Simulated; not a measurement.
The system is TiPd2.

```
Pd Ti
1.0
    -1.63740    1.63740    4.38823
     1.63740   -1.63740    4.38823
     1.63740    1.63740   -4.38823
Pd Ti
2 1
Direct
  0.34314 0.34314 0.00000
  0.65687 0.65687 0.00000
  0.00000 0.00000 0.00000
```

The cell comes from a database or a generator and needn't be the stable form of this composition.

Base run:

* Program: an electronic-structure code
* Functional: PBEsol
* Potentials or basis: all-electron PAW datasets made for the crystal
* Cutoff: 280 eV
* Density cutoff: 1120 eV
* k mesh: 11 × 11 × 11
* Occupations: fermi-dirac, width 0.05 eV
* Spin: no spin polarisation

Its results: pressure -8.3 GPa; largest force 0.078 eV/Å.

Q: After a change of settings the same cell gave: pressure -2.5 GPa; largest force 0.042 eV/Å. Which change was it?
A. functional from PBEsol to LDA; potentials or basis from all-electron PAW datasets made for the crystal to all-electron LAPW, scalar-relativistic; cutoff from 280 eV to 247 eV; density cutoff from 1120 eV to 988 eV
B. potentials or basis from all-electron PAW datasets made for the crystal to all-electron LAPW, non-relativistic; cutoff from 280 eV to 248 eV; density cutoff from 1120 eV to 990 eV
C. potentials or basis from all-electron PAW datasets made for the crystal to all-electron LAPW, scalar-relativistic; cutoff from 280 eV to 247 eV; density cutoff from 1120 eV to 989 eV
D. potentials or basis from all-electron PAW datasets made for the crystal to all-electron LAPW, inner shells corrected to Dirac's equation; cutoff from 280 eV to 247 eV; density cutoff from 1120 eV to 989 eV

A: B.

Caveats: relativity is left out, which matters for the heavier elements (some runs).

Not every run made on this cell is shown here.

Wall-clock times with 3 atoms in the input: LDA band structure, 31 s; PBEsol single point, 43 s; PBEsol band structure (5 runs), 11 s to 2.4 min each. They ran on 2 threads of various Arm Neoverse and Intel Xeon processors. Launch command: `dft run input.yaml --threads 2 --pin off --max-ram 8192MiB --backend cpu --events-out ev --progress --plain --runs-dir out`. Each time covers all that its run computed. The hosts were shared, so the times are rough. The program was a development build.
